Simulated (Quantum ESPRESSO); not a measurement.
Here is a Quantum ESPRESSO 7.5 calculation.

The input pw.in:

```
&CONTROL
  calculation = 'scf'
  prefix = 'pwscf'
  outdir = './tmp'
  pseudo_dir = './pseudo'
  tprnfor = .true.
  tstress = .true.
  disk_io = 'nowf'
/
&SYSTEM
  ibrav = 0
  nat = 5
  ntyp = 2
  ecutwfc = 55
  ecutrho = 440
  nbnd = 23
  occupations = 'smearing'
  smearing = 'fd'
  degauss = 0.00367493
/
&ELECTRONS
  conv_thr = 1d-09
  electron_maxstep = 120
  mixing_beta = 0.5
/
ATOMIC_SPECIES
Cu    63.5460 Cu.paw.z_11.ld1.psl.v1.0.0-low.upf
Al    26.9815 Al.pbe-n-kjpaw_psl.1.0.0.UPF
CELL_PARAMETERS angstrom
   4.0919516368    0.0000000000    0.0000000000
  -2.0459758184    3.5437340685    0.0000000000
   0.0000000000    0.0000000000    4.9927787000
ATOMIC_POSITIONS crystal
Cu     0.6697860000    0.3318200000    0.1676770000
Cu     0.3286120000    0.6635430000    0.8410520000
Al     0.6599730000    0.3228990000    0.6548700000
Al     0.3422280000    0.6633170000    0.3503880000
Al     0.0181260000    0.0049460000   -0.0002010000
K_POINTS automatic
8 8 6 0 0 0
```

Potentials or basis: SSSP 1.3 efficiency PBE.

Launch:

```sh
$ OMP_NUM_THREADS=1 pw.x -in pw.in > pw.out
```

Problem. Estimate the pressure.

Solution. 4.0 GPa.

Problem. What does it give for the band gap on the k mesh?

Solution. None (metal or under the smearing width).

Problem. Predict the largest force.

Solution. 0.603 eV/Å.

Stress tensor (GPa, compression positive):
```
 3.78 -0.51 -0.05
-0.51  4.20 -0.01
-0.05 -0.01  3.92
```

Timing: the PBE single point behind this (5 atoms in its input) took 5.1 min (wall time) on one thread of Arm Neoverse V2. The host was shared with other jobs.
